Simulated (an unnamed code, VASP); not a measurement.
Given: the input of a run of VASP 6.6.1 on AlAs.

INCAR

```
SYSTEM = AlAs
PREC = Accurate
ENCUT = 520
EDIFF = 1E-7
ISMEAR = -1
SIGMA = 0.05
LREAL = .FALSE.
LASPH = .TRUE.
NELM = 100
ALGO = Normal
ISIF = 2
LWAVE = .FALSE.
LCHARG = .TRUE.
GGA = PE
LELF = .TRUE.
LVHAR = .TRUE.
NBANDS = 16
```

The input KPOINTS:

```
regular mesh
0
G
  8 8 4
  0 0 0
```

Contents of POSCAR:

```
AlAs
1.0
    4.0023940520      0.0000000000      0.0000000000
   -2.0011970260      3.4661749250      0.0000000000
    0.0000000000      0.0000000000      6.5778050000
As Al
2 2
Direct
    0.6666666667      0.3333333333      0.8753170000
    0.3333333333      0.6666666667      0.3753170000
    0.6666666667      0.3333333333      0.5006830000
    0.3333333333      0.6666666667      0.0006830000
```

Potentials or basis: VASP PAW PBE potentials, release 64 (As, Al).

The run is started by

```bash
$ cat potpaw_PBE.64/As/POTCAR potpaw_PBE.64/Al/POTCAR > POTCAR
$ mpirun -np 1 vasp_std > vasp.out
```

**Question.** Set up the same calculation for the unnamed code. Potentials there: unnamed-code PAW.

**Answer.** As run (the cutoff follows the program's own potentials):

input.yaml

```yaml
crystal:
  lattice:
    - [4.002394052, 0.0, 0.0]
    - [-2.001197026, 3.466174925, 0.0]
    - [0.0, 0.0, 6.577805]
  atoms:
    - { symbol: As, position: [0.6666666667, 0.3333333333, 0.875317] }
    - { symbol: As, position: [0.3333333333, 0.6666666667, 0.375317] }
    - { symbol: Al, position: [0.6666666667, 0.3333333333, 0.500683] }
    - { symbol: Al, position: [0.3333333333, 0.6666666667, 0.000683] }
hamiltonian:
  xc: pbe
  pseudopotentials: { kind: paw }
kpoints:
  mp_grid: { grid: [8, 8, 4] }
scf:
  occupations: { method: fermi_dirac, width: 0.05 }
output:
  forces: true
  stress: true
  eigenvalues: true
```

Potentials or basis: unnamed-code PAW.

The run is started by

```console
$ dft run input.yaml --threads 2 --pin off --max-ram 5120MiB --backend cpu --events-out ev --progress --plain --runs-dir out
```

Both were run:

|  | VASP | unnamed code | unnamed code less VASP |
| --- | --- | --- | --- |
| gap on the k mesh at the Fermi level (eV) | 1.74 | 1.75 | +0.012 |
| least direct gap on the mesh (eV) | 1.78 | 1.79 | +0.007 |
| pressure (GPa) | 2.3 | 2.1 | -0.18 |
| rms of the force components (eV/Å) | 0.006 | 0.006 | -0.0005 |

Atom by atom the forces differ by 0.001 eV/Å (rms over components). The two sets of potentials don't hold the same shells in valence.

A k mesh can miss the band edges. PBE gaps usually lie below the measured ones, often by a third to a half.

How long it took:

|  | VASP | unnamed code |
| --- | --- | --- |
| wall time | not given | 3.2 s |
| run on | 1 core | 2 threads |
| processor | AMD EPYC 9R45 (Zen 5) | Intel Xeon at 2.7 GHz |
| launch command | `mpirun -np 1 vasp_std > vasp.out` | `dft run input.yaml --threads 2 --pin off --max-ram 5120MiB --backend cpu --events-out ev --progress --plain --runs-dir out` |

Each run was timed once on a shared host, so it is rough. A run may also have computed things that aren't shown. The unnamed code was a development build. These times show the scale of the cost.
